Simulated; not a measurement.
## CrPdO2 (R-3m): the volume from the results

```
Cr Pd O
1.0
     1.47206    0.84989    6.01940
    -1.47206    0.84989    6.01940
     0.00000   -1.69978    6.01940
Cr Pd O
1 1 2
Direct
  0.50000 0.50000 0.50000
  0.00000 0.00000 0.00000
  0.88867 0.88867 0.88867
  0.11133 0.11133 0.11133
```

The reference geometry is a structure from the Materials Project; nothing is relaxed.

Settings: PBE, 10×10×10 k mesh, Fermi–Dirac smearing of 0.05 eV. PAW means the program on its default frozen-core files. Site moments are integrated in spheres about the atoms. Start moments (μB): Cr1 3.

The cell is scaled evenly, and every run starts from the same moments. Some of the runs:

```tsv
V/V₀	cell moment (μB)	largest site moment (μB)	F − F(V₀) (meV/atom)	pressure (GPa)
1	2.81	2.31	0	3.7
1.1	2.82	2.41	34	-11.9
1.18	2.83	2.48	124	-19.4
```

Problem. Another run of the series gave cell moment (μB) = 2.82, largest site moment (μB) = 2.36, F − F(V₀) (meV/atom) = 4, pressure (GPa) = -5.2. At which V/V₀ was it made?
A. 0.72
B. 0.95
C. 0.8
D. 1.05
E. 0.85
F. 0.9

Solution. D. V/V₀ = 1.05.

Problem. Another run of the series gave cell moment (μB) = 2.68, largest site moment (μB) = 2.03, F − F(V₀) (meV/atom) = 486, pressure (GPa) = 79.1. At which V/V₀ was it made?
A. 0.85
B. 1.05
C. 0.95
D. 0.9
E. 0.8
F. 0.72

Solution. E. V/V₀ = 0.8.

The whole series:

| V/V₀ | cell moment (μB) | largest site moment (μB) | F − F(V₀) (meV/atom) | pressure (GPa) |
| --- | --- | --- | --- | --- |
| 0.72 | 2.49 | 1.82 | 1099 | 143.3 |
| 0.8 | 2.68 | 2.03 | 486 | 79.1 |
| 0.85 | 2.75 | 2.12 | 257 | 51.7 |
| 0.9 | 2.78 | 2.19 | 113 | 31.0 |
| 0.95 | 2.80 | 2.25 | 33 | 15.4 |
| 1 | 2.81 | 2.31 | 0 | 3.7 |
| 1.05 | 2.82 | 2.36 | 4 | -5.2 |
| 1.1 | 2.82 | 2.41 | 34 | -11.9 |
| 1.18 | 2.83 | 2.48 | 124 | -19.4 |

Under strong compression frozen cores are worth checking against an all-electron run. The magnetic state is the one that this cell and start allow. It needn't be the compound's measured order, which may need a larger cell or be absent.

Timing: 9 timed runs behind this (inputs of 4 atoms) needed 9.6 to 13 s of wall time each (median 11 s), on 2 threads of Arm Neoverse V2. Launch command: `dft run input.yaml --threads 2 --pin off --max-ram 6144MiB --backend cpu --events-out ev --progress --plain --runs-dir out`. The hosts were shared with other jobs. The program was a development build.
